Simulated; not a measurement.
The system is BN.

```xyz
8
Lattice="4.8801 0.0000 0.0000 0.0000 2.5915 0.0000 0.0000 0.0000 4.2920" Properties=species:S:1:pos:R:3 pbc="T T T"
N     1.5671    1.9436    0.4570
N     3.3129    0.6479    3.8350
N     0.8729    0.6479    2.6031
N     4.0072    1.9436    1.6890
B     1.6612    0.6479    3.8933
B     0.7788    1.9436    1.7473
B     4.1013    0.6479    2.5448
B     3.2188    1.9436    0.3987
```

Measurements of this composition are mostly on another form, of space group No. 194.

Base run:

| Quantity | Value |
| --- | --- |
| Program | unnamed code |
| Functional | PBEsol |
| Potentials or basis | all-electron LAPW, scalar-relativistic |
| Cutoff | 438 eV (chosen from the basis error) |
| Basis error allowed | 0.002 eV/atom |
| k mesh | 6 × 10 × 6 |
| Occupations | fermi-dirac, width 0.05 eV |
| Spin | no spin polarisation |

Its results: band gap on the k mesh 5.53 eV, indirect (least direct gap 6.13 eV); pressure -4.8 GPa; largest force 0.058 eV/Å.

Question: After a change of settings the same cell gave: band gap on the k mesh 6.18 eV, indirect (least direct gap 6.82 eV); pressure -4.7 GPa; largest force 0.080 eV/Å. Which change was it?
A. functional from PBEsol to r2SCAN
B. functional from PBEsol to LDA
C. functional from PBEsol to PBE

Answer: A.

r2SCAN gives the wider gap, since meta-GGAs in the generalised Kohn-Sham scheme recover part of the derivative discontinuity.

Wall time of the runs with 8 atoms in the input: PBE band structure, 91 s; LDA band structure, 92 s; PBEsol band structure, 93 s; r2SCAN band structure, 1.7 min. They ran on 4 threads of Intel Xeon at 2.5 GHz (Skylake/Cascade Lake). This isn't a like-for-like benchmark. The hosts were shared with other jobs. The program was a development build.
